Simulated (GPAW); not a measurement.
Runs of GPAW 26.7.0 on NbRh. The structure is tetragonal, space group P4/mmm (No. 123). The conventional cell has a = 2.842 Å, b = 2.842 Å, c = 3.809 Å, α = 90.00°, β = 90.00°, γ = 90.00°. Rh (site symmetry 4/mmm) has 8 Nb at 2.77 Å and 4 Rh at 2.84 Å as nearest neighbours. Around Nb (site symmetry 4/mmm) lie 8 Rh at 2.77 Å and 4 Nb at 2.84 Å. 

```csv
task,level,potentials or basis,k mesh,band path,band points,pressure (GPa),V0 of scaled cells (Å³/atom),B0 (GPa)
band structure,PBEsol,"PAW data sets generated in the run's folder for this functional, pw",8 × 8 × 6,"GXMGZRAZ,XR,MA",80,-0.7,-,-
equation of state,LDA,"the program's PAW data sets (release 1.2.1) made for this functional, pw",8 × 8 × 6,-,-,-,15.00,256
band structure,LDA,"the program's PAW data sets (release 1.2.1) made for this functional, pw",8 × 8 × 6,"GXMGZRAZ,XR,MA",80,(b),-,-
equation of state,PBEsol,"PAW data sets generated in the run's folder for this functional, pw",9 × 9 × 7,-,-,-,15.33,(a)
single point,PBEsol,"PAW data sets generated in the run's folder for this functional, pw",9 × 9 × 7,-,-,-0.8,-,-
```

Alike in all rows: no spin polarisation; cell as given; cutoff (eV) 600; smearing fermi-dirac 0.05 eV.

Q: Fill in the values left out.

A: (a) 242; (b) -6.1.

Caveats: the cell was scaled at fixed shape and fractional positions, which overstates the stiffness of a crystal with free parameters, most of all of layers and chains (some runs).

Wall times with 2 atoms in the input: PBEsol single point, 36 s; LDA band structure, 56 s; PBEsol band structure, 61 s; LDA equation of state, 3.2 min; PBEsol equation of state, 3.3 min. They ran on one thread of Arm Neoverse V2. The times give a sense of scale, and aren't a controlled comparison. The hosts were shared with other jobs.
